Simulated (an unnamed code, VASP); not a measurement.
**One calculation of CaO2, two programs**

The input INCAR:

```
PREC     = Accurate       # precision mode
ENCUT    = 520            # plane-wave cutoff, eV
EDIFF    = 1E-6           # SCF threshold, eV
ISMEAR   = 0              # smearing method
SIGMA    = 0.1            # smearing width, eV
LREAL    = False          # projectors in reciprocal space
LASPH    = True           # aspherical terms in the spheres
NELM     = 150            # most SCF steps
ALGO     = Normal         # electronic algorithm
ISIF     = 2              # what is computed and relaxed
LWAVE    = False          # write WAVECAR
LCHARG   = False          # write CHGCAR
ISPIN    = 2              # spin polarisation
MAGMOM   = 0 1.07 1.07    # initial moments
LORBIT   = 11             # projections on sites
GGA      = PE             # functional
NBANDS   = 22             # bands
```

The input KPOINTS:

```
Automatic mesh
0
Gamma
  6 6 4
```

Contents of POSCAR:

```
CaO2
1.0
    3.6929835844      0.0000000000      0.0000000000
   -1.8464917922      3.1982175999      0.0000000000
    0.0000000000      0.0000000000      3.5524050000
Ca O
1 2
Direct
    0.0000000000      0.0000000000      0.0000000000
    0.3333333333      0.6666666667      0.7158170000
    0.6666666667      0.3333333333      0.2841830000
```

Input for the unnamed code:

```yaml
crystal:
  lattice:
    - [3.6929835844, 0.0, 0.0]
    - [-1.8464917922, 3.1982175999, 0.0]
    - [0.0, 0.0, 3.552405]
  atoms:
    - { symbol: Ca, position: [0.0, 0.0, 0.0] }
    - { symbol: O, position: [0.3333333333, 0.6666666667, 0.715817], spin: 1.07 }
    - { symbol: O, position: [0.6666666667, 0.3333333333, 0.284183], spin: 1.07 }
basis:
  ecutwfc: 420
kpoints:
  mp_grid: { grid: [6, 6, 4] }
hamiltonian:
  xc: pbe
scf:
  occupations: { method: gaussian, width: 0.1 }
  lower_state_search: "off"
  eigensolver: { mixed_precision: false }
  max_iter: 91
output:
  forces: true
  stress: true
  eigenvalues: true
  populations: true
magnetization:
  spin_polarized: true
```

Alike in both runs: task single point; functional PBE; k mesh 6 × 6 × 4; occupations gaussian, width 0.1 eV; collinear spin.

|  | VASP | unnamed code |
| --- | --- | --- |
| version | VASP 6.6.1 | unnamed code |
| potentials or method | VASP PAW PBE potentials, release 64 (Ca_sv, O) | scalar-relativistic, plane waves, PAW |
| plane-wave cutoff (eV) | 520 | 420 |
| valence electrons in the cell | 22 | 22 |

VASP gave:

| Property | Result |
| --- | --- |
| gap on the k mesh at the Fermi level (eV) | none |
| pressure (GPa) | -0.4 |
| largest component of the traceless stress (GPa) | 0.22 |
| rms of the force components (eV/Å) | 0.001 |
| net moment per atom (μB) | 0.67 |
| size of the moment on the site where the two differ most (μB) | 0.84 |

Task: Which values does the unnamed code return?

Result: gap on the k mesh at the Fermi level (eV): none; pressure (GPa): -0.7; largest component of the traceless stress (GPa): 0.42; rms of the force components (eV/Å): 0.014; net moment per atom (μB): 0.67; size of the moment on the site where the two differ most (μB): 0.97.

Site moments also hang on the region over which each program counts them. Atom by atom the forces differ by 0.015 eV/Å (rms over components). A gap of «none» marks a metal or a gap that the smearing closes. The functional is the same, so the differences come from potentials, cutoffs and numerics.

Caveats: the k mesh is coarse (spacing up to 0.44 Å⁻¹), so the values aren't converged.

Cost of the runs:

|  | unnamed code | VASP |
| --- | --- | --- |
| wall time | 12 s | not given |
| run on | 1 thread | 1 core |
| processor | not recorded | AMD EPYC 9R45 (Zen 5) |
| launch command | `dft run input.yaml --threads 1 --pin off --max-ram 1331MiB --backend cpu --events-out ev --progress --plain --runs-dir out` | `mpirun -np 1 vasp_std > vasp.out` |

Each time is that of a single run on a host shared with other jobs, which can slow it. A time includes anything else that the run computed. The unnamed code was a development build. These times show the scale of the cost.
